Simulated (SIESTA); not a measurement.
# MoW under changes of volume

One of the cells (15.831 Å³/atom); the others are scaled copies at fixed shape and fractional positions:

```
W Mo
1.0
     1.57928   -2.23430    0.00000
     1.57928    2.23430    0.00000
     0.00000    0.00000    4.48659
W Mo
1 1
Direct
  0.50000 0.50000 0.50000
  0.00000 0.00000 0.00000
```

The cell comes from a database or a generator and needn't be the stable form of this composition.

| Property | Result |
| --- | --- |
| Program | SIESTA 5.4.2 |
| Functional | LDA |
| Potentials or basis | PseudoDojo 0.4 standard (LDA files) |
| Basis | DZP (energy shift 0.003 Ry; two zetas on semicore shells) |
| Grid cutoff | 800 Ry |
| Energy shift | 0.003 Ry |
| k mesh | 10 × 10 × 6 |
| Occupations | fermi-dirac, width 0.05 eV |
| Spin | no spin polarisation |

```csv
volume (Å³/atom),energy over the lowest point (meV/atom),pressure (GPa)
14.881,?,?
15.198,3.32,5.2
15.515,0.00,-1.6
15.831,9.42,-7.7
16.148,30.30,-13.2
16.465,61.39,-18.1
16.781,101.60,-22.4
```

**Question.** What does the run at 14.881 Å³/atom give?

**Answer.** Energy over the lowest point 20.76 meV/atom; pressure 12.7 GPa.

Worked out: A Birch-Murnaghan fit of order 3 (a polynomial in V^(-2/3)) to the other rows has its minimum at 15.43 Å³/atom with B0 = V·E''(V) = 323 GPa and B' = 4.3 at fixed shape and positions, which overstates the stiffness. It gives 20.87 meV/atom at 14.881 Å³/atom, against the run's 20.76, and -dE/dV = 12.7 GPa, against 12.7.

Energies are extrapolated to zero smearing.

Caveats: short orbitals over semicore shells can move pressures by several GPa; the basis of atomic orbitals isn't converged, which shifts pressures, moduli and gaps.

Cost: 7 timed runs behind this (LDA single point; inputs of 2 atoms) took 86 to 99 s of wall time each (median 91 s), on one thread of Arm Neoverse V2. Launch command of the longest: `siesta MoW.fdf > MoW.out 2>&1`. The hosts were shared with other jobs, which can slow a run.
